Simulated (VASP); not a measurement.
# AlP: single point with PBEsol

Crystal: AlP.

```
Al P
1.0
    -0.00823    2.71215    2.82577
     2.73351   -0.04761    2.86515
     2.71433    2.73234   -0.02843
Al P
1 1
Cartesian
  0.0838 0.0358 -0.0435
  3.9959 4.0119 4.2904
```

The cell isn't the ideal one: all atoms moved at random, cell strained at random.

* Program: VASP 6.6.1
* Task: single point
* Functional: PBEsol
* Potentials or basis: VASP PAW PBE potentials, release 64 (Al, P)
* Cutoff: 520 eV
* k mesh: 8 × 8 × 8
* Occupations: gaussian, width 0.02 eV
* Spin: no spin polarisation
* Dipole correction: no
* Further INCAR settings: ALGO = Fast; EDIFF = 1e-06; NBANDS = 11

The pressure is -2.6 GPa. The largest force is 2.166 eV/Å and the band gap on the k mesh is 0.78 eV, indirect (least direct gap 2.26 eV).

Forces in eV/Å, atoms in the order of the input:
```
Al  -1.501 -1.044  1.162
P    1.501  1.044 -1.162
```

Stress tensor (GPa, compression positive):
```
-2.15  3.50 -3.06
 3.50 -1.40 -3.18
-3.06 -3.18 -4.11
```

Levels at points of the mesh, in eV from the valence-band top:
| k point | band 1 | band 2 | band 3 | band 4 | band 5 | band 6 | band 7 | band 8 | band 9 |
| --- | --- | --- | --- | --- | --- | --- | --- | --- | --- |
| (0.00, 0.00, 0.00) | -11.69 | -1.08 | -0.24 | 0.00 | 2.26 | 3.82 | 4.04 | 4.31 | 7.93 |
| (0.50, 0.00, 0.00) | -10.16 | -5.53 | -1.67 | -0.88 | 1.83 | 3.73 | 4.67 | 7.37 | 10.66 |
| (0.00, 0.50, 0.00) | -10.20 | -5.80 | -1.39 | -0.75 | 2.15 | 3.83 | 5.01 | 7.52 | 10.23 |
| (0.50, 0.50, 0.00) | -9.62 | -5.80 | -2.27 | -2.17 | 1.19 | 2.19 | 9.83 | 10.29 | 10.53 |
| (0.00, 0.00, 0.50) | -10.00 | -6.24 | -1.15 | -0.83 | 2.29 | 4.39 | 4.76 | 7.51 | 9.95 |
| (0.50, 0.00, 0.50) | -9.47 | -5.55 | -2.52 | -2.43 | 0.97 | 1.84 | 9.44 | 10.17 | 10.81 |
| (0.00, 0.50, 0.50) | -9.46 | -5.47 | -2.87 | -2.23 | 0.78 | 1.99 | 9.64 | 10.28 | 10.79 |
| (0.50, 0.50, 0.50) | -10.12 | -5.57 | -1.83 | -0.73 | 1.81 | 3.88 | 4.47 | 7.33 | 10.66 |

Wall time 49 s on 1 thread of Intel(R) Xeon(R) 6975P-C (Granite Rapids), with other jobs on the host, peak memory 0.24 GiB.

Caveat: the PAW data sets were made with another functional, which shifts forces and pressure a little. A k mesh can miss the band edges.
